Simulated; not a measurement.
# Does CsAgCl2 in Cmcm form from AgCl and CsCl?

Plane-wave DFT with scalar-relativistic PAW potentials, cutoff 420 eV, Γ-centred meshes chosen by cell and gap, Gaussian smearing with energies taken to zero width. Every cell was relaxed (cell and atoms) in a run of its own, within the symmetry of its start. Functional: PBEsol.

The ternary relaxed to Cmcm, 8 atoms in the computed cell, a = 4.367 Å, b = 18.883 Å, c = 5.544 Å; sites (symmetry × multiplicity) Cs m2m × 4, Ag m2m × 4, Cl m2m × 4 + m2m × 4.

Total energies hold large constants for each element; a whole number of eV per atom of each element is taken off below, which cancels in a balanced reaction.

| compound | lowest structure computed | structures tried | V (Å³/atom) | gap on mesh (eV) | E (eV per formula unit, common shift removed) |
| --- | --- | --- | --- | --- | --- |
| CsAgCl2 | Cmcm | 3 | 28.57 | 2.24 | -4.4904 |
| AgCl | Fm-3m | 2 | 20.22 | 0.72 | -0.8051 |
| CsCl | Fm-3m | 2 | 41.03 | 4.89 | -3.5473 |

Problem. Balance the reaction and work out its energy at 0 K.

Solution. The balance is AgCl + CsCl → CsAgCl2. ΔE = -0.138 eV per formula unit, -34 meV/atom, and the volume changes by -6.7 %. The ternary lies below these binaries, so it can form from them; whether it is stable also hangs on other ternaries and on other oxidation states, which this balance leaves out. Against the elements it is bound by 1.26 eV/atom, 36 times the size of this reaction energy: most of the binding is already in the binaries, and stability is decided by the small rest. A lower form of a binary that wasn't tried would raise the value, and a lower form of the ternary would lower it. This functional puts CsCl lowest in Fm-3m, which isn't its usual phase at room temperature.

Spin-orbit coupling is left out, which matters for the bands of heavy elements.

Cost: 6 timed runs behind this took 0.98 s to 3.9 min of wall time each (median 2.2 s), on 1 to 4 threads of Arm Neoverse V1 or Arm Neoverse V2 (where recorded). Launch command of the longest: `dft run input.yaml --threads 1 --pin off --max-ram 2560MiB --backend cpu --events-out ev --progress --plain --runs-dir out`. Some hosts were shared, and the program was a development build.
